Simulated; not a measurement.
# ZrO2 (P2_1/c): a series of runs

Aim: see how the results for ZrO2 move with the level of theory and the settings. Levels: PBE, RPBE, exchange-only PBE. Tasks: band structure, single point, equation of state.

Program: an electronic-structure code. These are calculated values, not measurements. Logs are shortened: lines on timing, memory, paths and dates and some standing lists are left out, and cuts for length are marked.

**Measured values to compare with.**

“The Role of Oxygen Vacancies in Phase Transition and the Optical Absorption Properties within Nanocrystalline ZrO2”, 2024, pmc:11173411 quotes, for a bulk crystal of ZrO2: band gap 5.83 eV (direct).

The runs below are set against these values where they give the same quantity.

## 1. The structure

Symmetry: P2_1/c, No. 14, monoclinic system. The conventional cell has a = 5.149 Å, b = 5.202 Å, c = 5.323 Å, α = 90.00°, β = 99.16°, γ = 90.00°. Zr (site symmetry 1) is surrounded by 7 O at 2.05 to 2.27 Å. O (site symmetry 1) has 3 Zr at 2.05 to 2.16 Å as nearest neighbours. O (site symmetry 1) has 4 Zr at 2.15 to 2.27 Å as nearest neighbours.

## 2. Band structure, PBE

Input file input.yaml:

```yaml
crystal:
  lattice:
    - [5.1487, 0.0, 0.0]
    - [0.0, 5.2023, 0.0]
    - [-0.8477618041, 0.0, 5.2551587544]
  atoms:
    - { symbol: Zr, position: [0.2762, 0.4603, 0.709] }
    - { symbol: Zr, position: [0.7238, 0.9603, 0.791] }
    - { symbol: Zr, position: [0.7238, 0.5397, 0.291] }
    - { symbol: Zr, position: [0.2762, 0.0397, 0.209] }
    - { symbol: O, position: [0.0694, 0.1685, 0.8463] }
    - { symbol: O, position: [0.9306, 0.6685, 0.6537] }
    - { symbol: O, position: [0.9306, 0.8315, 0.1537] }
    - { symbol: O, position: [0.0694, 0.3315, 0.3463] }
    - { symbol: O, position: [0.449, 0.7441, 0.9792] }
    - { symbol: O, position: [0.551, 0.2441, 0.5208] }
    - { symbol: O, position: [0.551, 0.2559, 0.0208] }
    - { symbol: O, position: [0.449, 0.7559, 0.4792] }
hamiltonian:
  xc: pbe
  pseudopotentials: { kind: paw }
kpoints:
  mp_grid: { grid: [5, 5, 5] }
  band_path:
    path:
      - [[0.0, 0.0, 0.0], [0.0, 0.0, 0.5], [-0.433986103, 0.0, 0.5714582014], [-0.5, 0.0, 0.5], [-0.5, 0.5, 0.5], [-0.566013897, 0.5, 0.4285417986], [-0.5, 0.5, 0.0], [-0.5, 0.0, 0.0], [-0.566013897, 0.0, 0.4285417986]]
      - [[-0.433986103, 0.5, 0.5714582014], [0.0, 0.5, 0.5], [0.0, 0.5, 0.0]]
      - [[0.0, 0.0, 0.5], [0.0, 0.5, 0.5]]
    npoints: 10
scf:
  occupations: { method: fermi_dirac, width: 0.05 }
  n_extra_bands: 30
output:
  forces: true
  stress: true
  eigenvalues: true
  fatbands: true
```

Potentials or basis: built-in PAW.

Launch:

```bash
dft run input.yaml --threads 2 --pin off --max-ram 5120MiB --backend cpu --events-out ev --progress --plain --runs-dir out
```

Standard output:

```text
Warning: RAYON_NUM_THREADS=2 ignored (pool sized by the plan → 2); use --threads N
scf.n_extra_bands = 30 over 48 filled bands (N_el = 96.0): the run solves 78 bands
Engine: dft, aarch64-unknown-linux-gnu
Pseudopotentials: kind: paw
Pseudopotential: Zr, paw, valence charge 12, recommended cutoff 420 eV (normal), Zr.paw
Pseudopotential: O, paw, valence charge 6, recommended cutoff 420 eV (normal), O.paw
Functional definition: PBE
  parameter kappa = 0.804
  parameter beta = 0.06672455060314922
  exchange = pbe_x(kappa = kappa, mu = beta*pi^2/3)
  correlation = pbe_c(beta = beta)
Crystal: 12 atoms, lattice volume = 140.760 Å³
Basis set: ecut = 420 eV, 2755 PW (Γ), exchange–correlation on 72×72×72 points (8 copies of the dense FFT grid, shifted against one another)
Bands: 78, of which v1, the nominal top of the filled ones, is band 48 counted from 1 (47 counted from 0)
Symmetry: 4 space group operations
Space group: P21/c (ITA 14), of the structure as read, at distance tolerance 5.2e-5 Å
k-points: 39 of 125
Non-local potential: Zr, projectors of the file, l = 0: 3, l = 1: 2, l = 2: 2, l = 3: 2
Non-local potential: O, projectors of the file, l = 0: 2, l = 1: 2, l = 2: 1
PAW form: soft (Blöchl's): semilocal exchange-correlation on the pseudo side does not see the compensation charge
PAW one-centre angular grid: Zr, 590 points (default); XC on 64 Gauss nodes
PAW one-centre angular grid: O, 110 points (default); XC on 64 Gauss nodes
Initial density: superposition of atomic densities (neutral atoms: chi_scale 0, normalization atom), corrected by the library's trained network
Initial wavefunctions: pseudopotential atomic-orbital guess
Functional: x = pbe(κ = 0.804, μ = 0.2195149727645171), c = pbe(β = 0.06672455060314922)
SCF iter   1: F=—  HF=-21296.073938 eV  |F-HF|=—  |Δ(HF+E_count)|=         —  Δρ=3.54e-3  dr2=5.93e-3  ethr=1.77e-3  ⟨swp⟩=5.0  Hψ=12122  notcnv=0  defer=471
preconditioner: auto → Resta (q_TF=auto, 2.560 Å⁻¹)  ε∞=3.2  [insulator: Δε(μ)=3.699 eV  Ē_g=20.001 eV  σ=0.050 eV  W_gap=1.00  n_scr=34 (ndim 8)  ℏωp=29.4 eV  f_vac=0.028  D(μ)=0.00/eV (n_scr^D=0)  ε∞_Penn≈3.2]
SCF iter   2: F=—  HF=-21296.074897 eV  |F-HF|=—  |Δ(HF+E_count)|=   9.59e-4  Δρ=1.84e-3  dr2=1.25e-3  ethr=6.18e-6  ⟨swp⟩=2.1  Hψ=5297  notcnv=0  defer=616
SCF iter   3: F=—  HF=-21296.075725 eV  |F-HF|=—  |Δ(HF+E_count)|=   8.28e-4  Δρ=8.30e-4  dr2=3.24e-4  ethr=1.31e-6  ⟨swp⟩=2.0  Hψ=3095  notcnv=0  defer=616
SCF iter   4: F=—  HF=-21296.076050 eV  |F-HF|=—  |Δ(HF+E_count)|=   3.25e-4  Δρ=9.96e-5  dr2=9.19e-6  ethr=3.37e-7  ⟨swp⟩=2.2  Hψ=3448  notcnv=0  defer=616
SCF iter   5: F=—  HF=-21296.076019 eV  |F-HF|=—  |Δ(HF+E_count)|=   3.08e-5  Δρ=7.06e-5  dr2=5.30e-6  ethr=9.58e-9  ⟨swp⟩=2.0  Hψ=3700  notcnv=0  defer=616
SCF iter   6: F=—  HF=-21296.076019 eV  |F-HF|=—  |Δ(HF+E_count)|=   1.74e-7  Δρ=1.25e-5  dr2=2.00e-7  ethr=5.52e-9  ⟨swp⟩=2.0  Hψ=3200  notcnv=0  defer=616
SCF iter   7: F=-21296.076019 eV  HF=-21296.076019 eV  |F-HF|=1.83e-8  |Δ(HF+E_count)|=   2.22e-7  Δρ=3.22e-6  dr2=1.19e-8  ethr=1.04e-10  ⟨swp⟩=10.3  Hψ=14029  notcnv=0
SCF 1 converged in 7 iterations: F = -21296.076019 eV  dr2 = 1.19e-8
NSCF: frozen V_eff on 113 k-points
SCF converged after 7 iterations
Free energy (F): -21296.076019 eV
Harris-Foulkes:  -21296.076019 eV  (|F-HF|=1.83e-8)
Internal energy: -21296.076019 eV  (E = F + TS)
E sigma→0 (E₀):  -21296.076019 eV
Fermi energy:    12.373437 eV
--- Per-component energies (eV) ---
  E_band       = -362.547904
  E_kinetic    = 2751.792860
  E_local      = -5081.025925  (includes V_loc(G=0)·N_el)
  E_nonlocal   = 685.718371
  E_hartree    = 1706.087218
  E_xc         = -1247.475201
  E_vxc        = -1530.684310  (∫ρ·V_xc dr)
  E_paw        = -13076.002994  (= ΣΔE_a)
  E_vpaw       = -600.546364  (= ΣTr[D̂ρ^β])
  E_aug_tail   = 0.019943  (compensation charges beyond the density's cutoff)
  E_ewald      = -7035.190292
  E_smearing   = -0.000000  (= −TS)
  E_closure    = -0.000000  (closes the sum)
  Σ components = -21296.076019   (vs F -21296.076019, Δ=0.00e0)
--- Forces (eV/Å), atoms counted from 1 ---
  atom   1  Zr     0.00140604    -0.11108045     0.08362007
  atom   2  Zr    -0.00140604    -0.11108045    -0.08362007
  atom   3  Zr    -0.00140604     0.11108045    -0.08362007
  atom   4  Zr     0.00140604     0.11108045     0.08362007
  atom   5  O     -0.04978302     0.01132930    -0.07630374
  atom   6  O      0.04978302     0.01132930     0.07630374
  atom   7  O      0.04978302    -0.01132930     0.07630374
  atom   8  O     -0.04978302    -0.01132930    -0.07630374
  atom   9  O     -0.03213392    -0.11193893    -0.03163978
  atom  10  O      0.03213392    -0.11193893     0.03163978
  atom  11  O      0.03213392     0.11193893     0.03163978
  atom  12  O     -0.03213392     0.11193893    -0.03163978
  max |Σ_I F_I| component: 1.39e-17 eV/Å
--- Stress (GPa, compression-positive) ---
        4.788634       0.000000      -0.341682
        0.000000       5.279188       0.000000
       -0.341682       0.000000       4.679256
  P = ⅓ Tr σ = 4.9157 GPa (49.157 kbar)
--- Band table (eV; the first three rows and the last of 39) ---
  k-point 0: bands = ["-37.0017", "-36.9398", "-36.9315", "-36.9314", "-15.6521", "-15.5924", "-15.5845", "-15.2419", "-15.1592", "-15.1026", "-15.0444", "-15.0121", "-14.9747", "-14.9405", "-14.8989", "-14.8223", "-7.0898", "-6.1141", "-5.9509", "-5.8598", "-5.2915", "-5.2137", "-5.0011", "-4.8969", "5.5040", "5.5081", "5.9611", "6.1083", "6.1112", "6.4594", "7.3044", "7.4624", "7.7360", "7.9303", "7.9831", "8.0420", "8.6404", "8.6847", "8.7334", "8.7794", "8.8886", "9.3322", "9.4251", "9.7110", "9.9315", "10.0267", "10.3110", "10.5254", "14.5626", "14.9054", "15.1821", "15.4521", "15.5348", "15.9325", "16.0276", "16.3364", "16.3863", "16.9143", "16.9967", "17.0581", "17.3380", "17.4907", "17.8531", "18.5934", "18.6126", "18.9238", "19.6630", "19.8510", "20.2801", "22.5849", "22.8683", "22.9813", "23.7951", "23.9917", "24.9402", "25.0579", "25.3289", "25.5348"]
  k-point 1: bands = ["-36.9957", "-36.9450", "-36.9321", "-36.9316", "-15.6152", "-15.5568", "-15.5266", "-15.2839", "-15.2168", "-15.0702", "-15.0409", "-15.0342", "-14.9797", "-14.9390", "-14.9079", "-14.8827", "-6.9322", "-6.0675", "-5.9341", "-5.8376", "-5.3460", "-5.2770", "-5.0876", "-4.9401", "5.5984", "5.6966", "6.0470", "6.2043", "6.3656", "6.5939", "7.1728", "7.4225", "7.5631", "7.8213", "7.9737", "8.1668", "8.3129", "8.5579", "8.6277", "8.9052", "8.9934", "9.1434", "9.3427", "9.7047", "9.8477", "9.9815", "10.1902", "10.3721", "14.6101", "14.9125", "14.9929", "15.4196", "15.7626", "15.9385", "16.2195", "16.3005", "16.5339", "16.6661", "17.0754", "17.4426", "17.4497", "17.6920", "17.8693", "18.5569", "18.5839", "19.0026", "19.4552", "19.8950", "20.1798", "21.6776", "23.0471", "23.2966", "24.0289", "24.0721", "24.7494", "25.3371", "25.5604", "25.6682"]
  k-point 2: bands = ["-36.9799", "-36.9604", "-36.9322", "-36.9319", "-15.5111", "-15.4702", "-15.4078", "-15.3556", "-15.3256", "-15.1522", "-15.0245", "-15.0136", "-15.0030", "-14.9740", "-14.9338", "-14.9275", "-6.5281", "-6.0634", "-5.9593", "-5.8952", "-5.3698", "-5.2662", "-5.2620", "-5.0851", "5.8656", "6.0958", "6.2220", "6.4263", "6.8705", "6.8911", "7.0379", "7.0854", "7.1859", "7.7826", "7.8223", "7.9401", "8.0730", "8.4143", "8.4670", "8.9036", "8.9409", "9.1553", "9.2206", "9.6371", "9.8113", "9.8697", "10.0088", "10.1282", "14.7173", "14.8508", "15.0039", "15.1695", "15.9668", "15.9803", "16.4289", "16.4807", "16.5499", "16.5896", "17.1873", "17.3864", "18.0200", "18.0440", "18.2112", "18.4885", "18.5369", "18.9712", "19.3575", "19.8986", "20.0493", "20.4447", "23.3073", "23.7053", "23.9642", "24.4654", "24.5838", "25.1246", "25.7667", "26.0183"]
  k-point 38: bands = ["-36.9696", "-36.9594", "-36.9393", "-36.9358", "-15.5878", "-15.5535", "-15.4830", "-15.4162", "-15.2151", "-15.1142", "-15.0424", "-15.0050", "-14.9548", "-14.9361", "-14.9039", "-14.8812", "-6.4443", "-6.2139", "-5.9677", "-5.9171", "-5.3697", "-5.3324", "-5.0862", "-5.0659", "6.0468", "6.1978", "6.4123", "6.4356", "6.5725", "6.8077", "6.9650", "7.0047", "7.4112", "7.7593", "7.9036", "8.2054", "8.2597", "8.3301", "8.6784", "8.9135", "8.9827", "9.2421", "9.3224", "9.3428", "9.5983", "9.6595", "9.7722", "9.8914", "14.6853", "14.8129", "15.0787", "15.3109", "15.7694", "15.8214", "15.9561", "16.0881", "16.3284", "16.5328", "17.1031", "17.3699", "17.6807", "17.7585", "18.4175", "18.8831", "19.0946", "19.3148", "19.6704", "19.8735", "20.7280", "21.3726", "21.7371", "22.1465", "23.4530", "23.7066", "24.3761", "24.7588", "26.4463", "26.6465"]
```

It took 50 s on 2 threads of Arm Neoverse V1, shared host; peak memory 0.79 GiB.

What came out:

```
Free energy             : -21296.0760 eV
Pressure                : 4.9 GPa
Largest force           : 0.139 eV/Å
Band gap on the k mesh  : 3.69 eV, indirect (least direct gap 3.75 eV)
Band gap along the path : 3.67 eV, indirect (least direct gap 3.72 eV)
```

Forces on the atoms (eV/Å):
```
Zr   0.001 -0.111  0.084
Zr  -0.001 -0.111 -0.084
Zr  -0.001  0.111 -0.084
Zr   0.001  0.111  0.084
O   -0.050  0.011 -0.076
O    0.050  0.011  0.076
O    0.050 -0.011  0.076
O   -0.050 -0.011 -0.076
O   -0.032 -0.112 -0.032
O    0.032 -0.112  0.032
O    0.032  0.112  0.032
O   -0.032  0.112 -0.032
```

Levels at the corners of the path, in eV from the valence-band top:
```csv
point,band 45,band 46,band 47,band 48,band 49,band 50,band 51,band 52
Γ,-0.59,-0.50,-0.21,0.00,4.04,4.38,4.66,4.93
Y,-0.75,-0.75,-0.46,-0.46,4.26,4.26,4.54,4.54
H,-0.99,-0.72,-0.62,-0.33,3.80,3.96,4.84,4.90
C,-0.93,-0.93,-0.47,-0.47,3.86,3.86,4.90,4.90
E,-1.00,-1.00,-0.69,-0.69,4.10,4.10,4.63,4.63
M1,-0.99,-0.99,-0.67,-0.67,4.11,4.11,4.66,4.66
A,-0.93,-0.93,-0.56,-0.56,4.30,4.30,4.63,4.63
X,-0.71,-0.55,-0.41,-0.07,3.67,4.54,4.58,4.76
H1,-0.99,-0.72,-0.62,-0.33,3.80,3.96,4.84,4.90
M,-0.99,-0.99,-0.67,-0.67,4.11,4.11,4.66,4.66
D,-0.88,-0.88,-0.64,-0.64,4.37,4.37,4.52,4.52
Z,-0.82,-0.82,-0.43,-0.43,4.52,4.52,4.90,4.90
Y,-0.75,-0.75,-0.46,-0.46,4.26,4.26,4.54,4.54
D,-0.88,-0.88,-0.64,-0.64,4.37,4.37,4.52,4.52
```

Caveat: the pressure holds a Pulay correction of +0.7 GPa for the finite cutoff.

## 3. Band structure, RPBE

Edit input.yaml of step 2 so:

```diff
@@ -19,3 +19,3 @@
 hamiltonian:
-  xc: pbe
+  xc: rpbe
   pseudopotentials: { kind: paw }
@@ -36,2 +36,2 @@
   eigenvalues: true
-  fatbands: true
+  fatbands: false
```

Potentials or basis: built-in PAW.

Launch:

```bash
dft run input.yaml --threads 2 --pin off --max-ram 5120MiB --backend cpu --events-out ev --progress --plain --runs-dir out
```

Wall time 36 s (2 threads of Arm Neoverse V1, shared host); peak memory 0.79 GiB.

Results (log left out):

```
Free energy             : -21336.8081 eV
Pressure                : 9.2 GPa
Largest force           : 0.152 eV/Å
Band gap on the k mesh  : 3.75 eV, indirect (least direct gap 3.80 eV)
Band gap along the path : 3.73 eV, indirect (least direct gap 3.78 eV)
```

Forces in eV/Å, atoms in the order of the input:
```
Zr   0.002 -0.111  0.104
Zr  -0.002 -0.111 -0.104
Zr  -0.002  0.111 -0.104
Zr   0.002  0.111  0.104
O   -0.056  0.017 -0.108
O    0.056  0.017  0.108
O    0.056 -0.017  0.108
O   -0.056 -0.017 -0.108
O   -0.063 -0.118 -0.037
O    0.063 -0.118  0.037
O    0.063  0.118  0.037
O   -0.063  0.118 -0.037
```

Stress tensor (GPa, compression positive):
```
 9.08  0.00 -0.17
 0.00  9.63  0.00
-0.17  0.00  8.96
```

Levels at the corners of the path, in eV from the valence-band top:
```tsv
point	band 44	band 45	band 46	band 47	band 48	band 49	band 50	band 51	band 52	band 53
Γ	-0.80	-0.59	-0.49	-0.21	0.00	4.11	4.42	4.71	4.97	5.05
Y	-1.02	-0.75	-0.75	-0.45	-0.45	4.32	4.32	4.58	4.58	5.50
H	-1.07	-0.98	-0.71	-0.61	-0.33	3.85	4.01	4.88	4.94	5.07
C	-1.22	-0.91	-0.91	-0.47	-0.47	3.92	3.92	4.94	4.94	5.16
E	-1.19	-0.99	-0.99	-0.68	-0.68	4.17	4.17	4.68	4.68	5.09
M1	-1.23	-0.98	-0.98	-0.67	-0.67	4.18	4.18	4.70	4.70	5.07
A	-1.34	-0.92	-0.92	-0.56	-0.56	4.35	4.35	4.67	4.67	5.42
X	-0.87	-0.71	-0.54	-0.41	-0.07	3.73	4.59	4.63	4.81	5.21
H1	-1.07	-0.98	-0.71	-0.61	-0.33	3.85	4.01	4.88	4.94	5.07
M	-1.23	-0.98	-0.98	-0.67	-0.67	4.18	4.18	4.70	4.70	5.07
D	-0.88	-0.87	-0.87	-0.64	-0.64	4.41	4.41	4.58	4.58	5.23
Z	-1.02	-0.81	-0.81	-0.42	-0.42	4.57	4.57	4.93	4.93	5.30
Y	-1.02	-0.75	-0.75	-0.45	-0.45	4.32	4.32	4.58	4.58	5.50
D	-0.88	-0.87	-0.87	-0.64	-0.64	4.41	4.41	4.58	4.58	5.23
```

Caveat: the pressure holds a Pulay correction of +0.6 GPa for the finite cutoff; the PAW data sets come from PBE, with cores solved anew for the run's functional, which leaves a small shift of forces and pressure.

(Part 1 of 2 ends here.)
